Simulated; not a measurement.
**AlGaAs$_{2}$: enthalpy against pressure**

AlGaAs$_{2}$, R3m, a = 4.009 Å, c = 19.633 Å. The structure is a Materials Project entry; whether it is the stable form wasn't checked. The program: PBEsol, PAW, 420 eV, Γ-centred 12×12×12 mesh on 4 atoms, Gaussian smearing 0.02 eV; no spin polarisation. Cell and atoms are relaxed at each pressure, and no other structure is tried, so the rows at high pressure may lie past a change of phase. y is the enthalpy over the state at zero pressure; there V0 = 22.767 Å³/atom. The pressures are the targets, met within 0.06 GPa.

| P (GPa) | y (eV/atom) |
| --- | --- |
| -3.0 | -0.4360 |
| 0.0 | 0.0000 |
| 3.0 | 0.4178 |
| 8.0 | 1.0825 |
| 15.0 | 1.9617 |
| 30.0 | ? |
| 60.0 | 6.8088 |

Question: Fit y = c1 P + c2 P² + c3 P³ to the other rows, say what c1 and c2 mean, and predict the missing value.

Answer: Least squares on the rows shown. y = 0.14194 P − 0.00083984 P² + 6.0910×10⁻⁶ P³. Since dH/dP = V, c1 is V0: 0.14194 eV/GPa × 160.2 = 22.739 Å³ against 22.767; c2 = −V0/(2B0) gives B0 = 85 GPa, where a Birch–Murnaghan fit to the volumes of the same runs (not shown) gives 71 GPa: a cubic over this range folds the higher terms into c2. Above P = −c2/(3 c3) = 46 GPa the cubic's slope, the volume, would rise with pressure, so the form fails there. At P = 30.0 the fit asked for gives 3.6668 eV/atom. The run gave 3.7027 eV/atom, so the fit is 0.0359 eV/atom too low, 0.5 % of the span of the series, against an rms of 0.0016 eV/atom on the fitted rows. With a term in P⁴ added, a fit to the same known rows predicts 3.7282 eV/atom, a smaller miss on the other side.

Time and hardware: 13 of the runs behind this (inputs of 4 atoms) needed 78 s to 7.1 min of wall time each (median 1.8 min), on 1 to 2 threads of Intel Xeon at 2.5 GHz (Skylake/Cascade Lake) or Intel Xeon at 2.7 GHz. Among them: PBEsol cell relaxation, 93 s on 2 threads. Launch command of the longest: `dft run input.yaml --threads 1 --pin off --max-ram 2560MiB --backend cpu --events-out ev --progress --plain --runs-dir out`. The hosts were shared with other jobs. The program was a development build.
